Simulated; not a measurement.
# CuCl: pressure against volume

An exercise on one series of results from a longer session: the logs are not shown, and one member is left open.

Method: DFT r²SCAN, scalar-relativistic.

### The structure to begin with

It takes space group Fm-3m (No. 225, cubic). The conventional cell has a = 5.112 Å, b = 5.112 Å, c = 5.112 Å, α = 90.00°, β = 90.00°, γ = 90.00°. Around Cu (site symmetry m-3m) lie 6 Cl at 2.56 Å. Cl (site symmetry m-3m) has 6 Cu at 2.56 Å as nearest neighbours.

Structure file:

```
CELL_PARAMETERS angstrom
0.00000 2.55590 2.55590
2.55590 0.00000 2.55590
2.55590 2.55590 0.00000
ATOMIC_POSITIONS crystal
Cu 0.00000 0.00000 0.00000
Cl 0.50000 0.50000 0.50000
```

The cell is one relaxed in the Materials Project, used as it stands.

Atoms are numbered in the order of the input: Cu1, Cl2.

The first run:

input.yaml

```yaml
crystal:
  lattice:
    - [0.0, 2.5041660198, 2.5041660198]
    - [2.5041660198, 0.0, 2.5041660198]
    - [2.5041660198, 2.5041660198, 0.0]
  atoms:
    - { symbol: Cu, position: [0.0, 0.0, 0.0] }
    - { symbol: Cl, position: [0.5, 0.5, 0.5] }
kpoints:
  mp_grid: { grid: [9, 9, 9] }
scf:
  occupations: { method: fermi_dirac, width: 0.02 }
hamiltonian:
  xc: r2scan
  pseudopotentials: { kind: all_electron, lapw: { basis_error: 0.0005 } }
output:
  forces: true
  stress: true
  eigenvalues: true
```

Run with:

```console
dft run input.yaml --threads 1 --pin off --max-ram 2048MiB --backend cpu --events-out ev --progress --plain --runs-dir out
```

Among the steps run: Volume × 0.9405, LAPW; Volume × 0.9405, PAW; Volume × 0.9405, crystal datasets; Volume × 0.97, LAPW; Volume × 0.97, PAW; Volume × 1.03, LAPW; Volume × 1.03, PAW; Volume × 1.06, LAPW; Volume × 1.06, PAW; Volume × 1.06, crystal datasets.

One of the session's tables, all rows but one given; the rest of the session is left out.

It belongs to the step «Fits». 

```
          method  volume (Å³/atom)  gap on the k mesh (eV)
            LAPW            15.703                    1.13
            LAPW            16.196                    1.00
            LAPW            16.697                    0.89
            LAPW            17.198                    0.79
            LAPW            17.698                    0.70
             PAW            15.703                    1.13
             PAW            16.196                    1.01
             PAW            16.697                    0.89
             PAW            17.198                    0.79
             PAW            17.698                       ?
crystal datasets            15.703                    1.13
crystal datasets            16.697                    0.89
crystal datasets            17.698                    0.70
```

**Question.** Estimate the row for PAW, 17.698.

**Answer.** gap on the k mesh (eV): 0.71. In the column «gap on the k mesh (eV)» it lies between crystal datasets, 17.698 (0.70) and LAPW, 17.198 (0.79).

Limits of these values: Warnings in the runs' records: crystal datasets made.

Timing: 12 timed runs behind this (inputs of 2 atoms) needed 2.7 to 12 s of wall time each (median 5 s), on one thread of Intel Xeon 6975P-C (Granite Rapids). The hosts were shared, and the program was a development build.
